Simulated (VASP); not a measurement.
# Bi2Te2Se (R-3m) in VASP: a series of runs

One crystal, Bi2Te2Se, is run at these levels: PBEsol, TB-mBJ; tasks: band structure.

Everything below comes from runs of VASP 6.6.1. Logs are shortened: lines on timing, memory, paths and dates and some standing lists are left out, and cuts for length are marked.

**1. Starting point**

Symmetry: R-3m, No. 166, trigonal system. Conventional cell: a = 4.322 Å, b = 4.322 Å, c = 31.757 Å, α = 90.00°, β = 90.00°, γ = 120.00°. Bi (site symmetry 3m) has 3 Te at 3.05 Å and 3 Se at 3.11 Å as nearest neighbours. Te (site symmetry 3m) has 3 Bi at 3.05 Å as nearest neighbours. Se (site symmetry -3m) is surrounded by 6 Bi at 3.11 Å.

The cell is a database's computed one.

**2. Band structure, PBEsol**

INCAR

```
SYSTEM = Bi2Te2Se
ALGO = Normal ; EDIFF = 1E-6
ENCUT = 520 ; GGA = PS
ISIF = 2 ; ISMEAR = 0
KPAR = 2 ; LASPH = .TRUE.
LCHARG = .FALSE. ; LREAL = .FALSE.
LWAVE = .FALSE. ; NELM = 80
PREC = Accurate ; SIGMA = 0.02
```

KPOINTS

```
k-points
0
G
  8 8 8
  0 0 0
```

POSCAR

```
Bi2Te2Se
1.0
    2.1609687617      1.2476358963     10.5855712543
   -2.1609687617      1.2476358963     10.5855712543
    0.0000000000     -2.4952717926     10.5855712543
Bi Te Se
2 2 1
Direct
    0.3917212400      0.3917212400      0.3917212400
    0.6082787600      0.6082787600      0.6082787600
    0.7804048700      0.7804048700      0.7804048700
    0.2195951300      0.2195951300      0.2195951300
    0.0000000000      0.0000000000      0.0000000000
```

KPOINTS_OPT

```
path GLB1,BZGX,QFP1Z,LP
10
line-mode
reciprocal
 0.0000000000  0.0000000000  0.0000000000  G
 0.5000000000  0.0000000000  0.0000000000  L

 0.5000000000  0.0000000000  0.0000000000  L
 0.5000000000  0.1759276236 -0.1759276236  B1

 0.8240723764  0.5000000000  0.1759276236  B
 0.5000000000  0.5000000000  0.5000000000  Z

 0.5000000000  0.5000000000  0.5000000000  Z
 0.0000000000  0.0000000000  0.0000000000  G

 0.0000000000  0.0000000000  0.0000000000  G
 0.3379638118  0.0000000000 -0.3379638118  X

 0.6620361882  0.3379638118  0.0000000000  Q
 0.5000000000  0.5000000000  0.0000000000  F

 0.5000000000  0.5000000000  0.0000000000  F
 0.6620361882  0.6620361882  0.1759276236  P1

 0.6620361882  0.6620361882  0.1759276236  P1
 0.5000000000  0.5000000000  0.5000000000  Z

 0.5000000000  0.0000000000  0.0000000000  L
 0.8240723764  0.3379638118  0.3379638118  P
```

Potentials or basis: VASP PAW PBE potentials, release 64 (Bi_d, Te, Se).

The run is started by

```bash
> cat potpaw_PBE.64/Bi_d/POTCAR potpaw_PBE.64/Te/POTCAR potpaw_PBE.64/Se/POTCAR > POTCAR
> mpirun -np 2 vasp_std > vasp.out
```

OUTCAR:

```text
SYSTEM = Bi2Te2Se
   EDIFF = 1E-6
   ENCUT = 520
   GGA = PS
   ISIF = 2
   ISMEAR = 0
   LASPH = .TRUE.
   LREAL = .FALSE.
   NELM = 80
   PREC = Accurate

 ion  position               nearest neighbor table
   1  0.392  0.392  0.392-   3 3.05   3 3.05   3 3.05   5 3.11   5 3.11   5 3.11
   2  0.608  0.608  0.608-   4 3.05   4 3.05   4 3.05   5 3.11   5 3.11   5 3.11
   3  0.780  0.780  0.780-   1 3.05   1 3.05   1 3.05
   4  0.220  0.220  0.220-   2 3.05   2 3.05   2 3.05
   5  0.000  0.000  0.000-   2 3.11   2 3.11   1 3.11   1 3.11   2 3.11   1 3.11

  LATTYP: Found a trigonal (rhomboedric) cell.
 ALAT       =    10.8756930859
 COS(alpha) =     0.9210389187

  Lattice vectors:

 A1 = (   2.1609687617,   1.2476358963,  10.5855712543)
 A2 = (  -2.1609687617,   1.2476358963,  10.5855712543)
 A3 = (   0.0000000000,  -2.4952717926,  10.5855712543)

Analysis of symmetry for initial positions (statically):
=====================================================================
 Subroutine PRICEL returns:
 Original cell was already a primitive cell.

 Routine SETGRP: Setting up the symmetry group for a
 trigonal (rhombohedral) supercell.

 Subroutine GETGRP returns: Found 12 space group operations
 (whereof 12 operations were pure point group operations)
 out of a pool of 12 trial point group operations.

The static configuration has the point symmetry D_3d.

Analysis of symmetry for dynamics (positions and initial velocities):
=====================================================================
 Subroutine PRICEL returns:
 Original cell was already a primitive cell.

 Routine SETGRP: Setting up the symmetry group for a
 trigonal (rhombohedral) supercell.

 Subroutine GETGRP returns: Found 12 space group operations
 (whereof 12 operations were pure point group operations)
 out of a pool of 12 trial point group operations.

The dynamic configuration has the point symmetry D_3d.

 Subroutine INISYM returns: Found 12 space group operations
 (whereof 12 operations are pure point group operations),
 and found     1 'primitive' translations

----------------------------------------------------------------------------------------

                                     Primitive cell

  volume of cell :     171.2387

  direct lattice vectors                    reciprocal lattice vectors
     2.160968762  1.247635896 10.585571254     0.231377708  0.133585982  0.031489404
    -2.160968762  1.247635896 10.585571254    -0.231377708  0.133585982  0.031489404
     0.000000000 -2.495271793 10.585571254     0.000000000 -0.267171964  0.031489404

[... 94 lines left out ...]
   NFREE  =      0    steps in history (QN), initial steepest desc. (CG)
   ISIF   =      2    stress and relaxation
   ISYM   =      2    0-nonsym 1-usesym 2-fastsym
   POTIM  = 0.5000    time-step for ionic-motion
   TEBEG  =    0.0;   TEEND  =   0.0 temperature during run
   PSTRESS=    0.0 pullay stress
   NELECT =      48.0000    total number of electrons
   NUPDOWN=      -1.0000    fix difference up-down
   EMIN   =  10.00;   EMAX   =-10.00  energy-range for DOS
   EFERMI =   0.00;   METHOD = LEGACY
   ISMEAR =     0;   SIGMA  =   0.02  broadening in eV -4-tet -1-fermi 0-gaus
   EFERMI_NEDOS =   21; number of points for ismear=-14 and -15
   IALGO  =     38    algorithm
   IMIX   =      4    mixing-type and parameters
     AMIX     =   0.40;   BMIX     =  1.00
     AMIX_MAG =   1.60;   BMIX_MAG =  1.00
  volume/ion in A,a.u.               =      34.25       231.12
  Fermi-wavevector in a.u.,A,eV,Ry     =   1.071407  2.024666 15.618313  1.147914
  Thomas-Fermi vector in A             =   2.207147
   LORBIT       =      0    0 simple, 1 ext, 2 COOP (PROOUT), +10 PAW based schemes
   GGA     = PS    functional components
   LHFCALC =     F    Hartree Fock is set to
   AEXX    =    0.0000 exact exchange contribution
   IVDW    =     0    specifies the selected vdW correction
   LEPSILON=     F    determine dielectric tensor
   LRPA    =     F    only Hartree local field effects (RPA)
 non-spin polarized calculation
 Gauss-broadening in eV      SIGMA  =   0.02
  energy-cutoff  :      520.00
  volume of cell :      171.24
 maximum number of plane-waves:      4636
 NGX is ok and might be reduce to    84
   NGX = 41   NGY = 41   NGZ = 41

 number of electron      47.9999994 magnetization

 Free energy of the ion-electron system (eV)
  ---------------------------------------------------
  ext. energy  EPLUGINS =         0.00000000
  ---------------------------------------------------
  free energy    TOTEN  =       -20.89774066 eV

  energy without entropy =      -20.89774066  energy(sigma->0) =      -20.89774066

 E-fermi :   4.7985     XC(G=0):  -9.1874

 val. band max:        4.6505107953   @ k =   0.0000   0.0000   0.0000
 cond. band min:       5.0450633769   @ k =   0.0000   0.0000   0.0000
 fundamental gap:      0.3945525816
 Fermi energy:         4.7985231255

 k-point     1 :       0.0000    0.0000    0.0000
  band No.  band energies     occupation
      1     -18.1018      2.00000
      2     -18.1018      2.00000
      3     -18.0995      2.00000
      4     -18.0995      2.00000
      5     -18.0915      2.00000
      6     -18.0898      2.00000
[... 733 lines left out ...]
     27       6.8942      0.00000
     28       7.4657      0.00000

 [... further k-points ...]

------------------------ aborting loop because EDIFF is reached ----------------------------------------

  FORCE on cell =-STRESS in cart. coord.  units (eV):
  Direction    XX          YY          ZZ          XY          YZ          ZX
  --------------------------------------------------------------------------------------
  -------------------------------------------------------------------------------------
  Total       -1.5222644     -1.5222644     -1.5465844      0.0000000      0.0000000      0.0000000
  in kB      -14.2429116    -14.2429116    -14.4704587      0.0000000      0.0000000      0.0000000
  external PRESSURE =     -14.3187606 kB  Pullay stress =       0.0000000 kB

 VOLUME and BASIS-vectors are now :
 -----------------------------------------------------------------------------
  energy-cutoff  :      520.00
  volume of cell :      171.24
      direct lattice vectors                 reciprocal lattice vectors
     2.160968762  1.247635896 10.585571254     0.231377708  0.133585982  0.031489404
    -2.160968762  1.247635896 10.585571254    -0.231377708  0.133585982  0.031489404
     0.000000000 -2.495271793 10.585571254     0.000000000 -0.267171964  0.031489404

 POSITION                                       TOTAL-FORCE (eV/Angst)
 -----------------------------------------------------------------------------------
      0.00000      0.00000     12.43978         0.000000      0.000000     -0.058915
      0.00000      0.00000     19.31693         0.000000     -0.000000      0.058915
      0.00000      0.00000     24.78309         0.000000      0.000000     -0.013721
      0.00000      0.00000      6.97362         0.000000     -0.000000      0.013721
      0.00000      0.00000      0.00000         0.000000      0.000000      0.000000
 -----------------------------------------------------------------------------------
    total drift:                               -0.000000     -0.000000     -0.000000

  FREE ENERGIE OF THE ION-ELECTRON SYSTEM (eV)
  ---------------------------------------------------
  free  energy   TOTEN  =       -20.8977406564 eV

  energy  without entropy=      -20.8977406564  energy(sigma->0) =      -20.89774066
```

stdout:

```text
POSCAR found type information on POSCAR BiTeSe
 POSCAR found :  3 types and       5 ions
 scaLAPACK will be used
 -----------------------------------------------------------------------------
|                                                                             |
|                                                                             |
|     You enforced a specific xc type in the INCAR file but a different       |
|     I HOPE YOU KNOW WHAT YOU ARE DOING!                                     |
|                                                                             |
 -----------------------------------------------------------------------------

 LDA part: xc-table for (Slater+PW92), standard interpolation
 POSCAR, INCAR and KPOINTS ok, starting setup
 FFT: planning ... GRIDC
 FFT: planning ... GRID_SOFT
 FFT: planning ... GRID
 WAVECAR not read
 entering main loop
 Start KPOINTS_OPT (optional k-point list driver)
k-point batch [1-65\90]
k-point batch [66-90\90]
```

Wall time 20 min (2 MPI ranks of Intel Xeon 6975P-C (Granite Rapids), shared host); peak memory 1.3 GiB.

What came out:

```yaml
Free_energy: -20.8977 eV
Pressure: -1.4 GPa
Largest_force: 0.059 eV/Å
Band_gap_on_the_k_mesh: 0.39 eV, direct
Band_gap_along_the_path: 0.39 eV, direct
```

Forces in eV/Å, atoms in the order of the input:
```
Bi   0.000  0.000 -0.059
Bi   0.000  0.000  0.059
Te   0.000  0.000 -0.014
Te   0.000  0.000  0.014
Se   0.000  0.000  0.000
```

Levels at the corners of the path, in eV from the valence-band top:
| point | band 21 | band 22 | band 23 | band 24 | band 25 | band 26 | band 27 | band 28 |
| --- | --- | --- | --- | --- | --- | --- | --- | --- |
| Γ | -1.01 | -0.61 | -0.61 | 0.00 | 0.39 | 1.38 | 1.38 | 2.17 |
| L | -2.16 | -1.61 | -0.82 | -0.53 | 1.05 | 2.00 | 2.86 | 3.09 |
| L | -2.16 | -1.61 | -0.82 | -0.53 | 1.05 | 2.00 | 2.86 | 3.09 |
| B1 | -2.29 | -1.47 | -0.75 | -0.55 | 1.58 | 2.31 | 2.88 | 3.49 |
| B | -2.29 | -1.47 | -0.75 | -0.55 | 1.58 | 2.31 | 2.88 | 3.49 |
| Z | -0.93 | -0.71 | -0.71 | -0.52 | 0.79 | 1.54 | 1.54 | 2.08 |
| Z | -0.93 | -0.71 | -0.71 | -0.52 | 0.79 | 1.54 | 1.54 | 2.08 |
| Γ | -1.01 | -0.61 | -0.61 | 0.00 | 0.39 | 1.38 | 1.38 | 2.17 |
| Γ | -1.01 | -0.61 | -0.61 | 0.00 | 0.39 | 1.38 | 1.38 | 2.17 |
| X | -2.45 | -1.43 | -0.82 | -0.54 | 1.59 | 2.55 | 2.62 | 3.70 |
| Q | -2.45 | -1.43 | -0.82 | -0.54 | 1.59 | 2.55 | 2.62 | 3.70 |
| F | -1.78 | -1.36 | -1.04 | -0.93 | 1.60 | 1.74 | 2.42 | 2.97 |
| F | -1.78 | -1.36 | -1.04 | -0.93 | 1.60 | 1.74 | 2.42 | 2.97 |
| P1 | -2.04 | -1.07 | -1.05 | -0.98 | 1.49 | 1.87 | 2.28 | 3.00 |
| P1 | -2.04 | -1.07 | -1.05 | -0.98 | 1.49 | 1.87 | 2.28 | 3.00 |
| Z | -0.93 | -0.71 | -0.71 | -0.52 | 0.79 | 1.54 | 1.54 | 2.08 |
| L | -2.16 | -1.61 | -0.82 | -0.53 | 1.05 | 2.00 | 2.86 | 3.09 |
| P | -2.04 | -1.07 | -1.05 | -0.98 | 1.49 | 1.87 | 2.28 | 3.00 |

Caveat: the PAW data sets were made with another functional, which shifts forces and pressure a little; spin-orbit coupling is left out, which as a rule narrows the gap of such compounds by several tenths of an eV. A hybrid or GW would open this gap; PBEsol tends to underestimate it.

(Continued in part 2 of 2.)
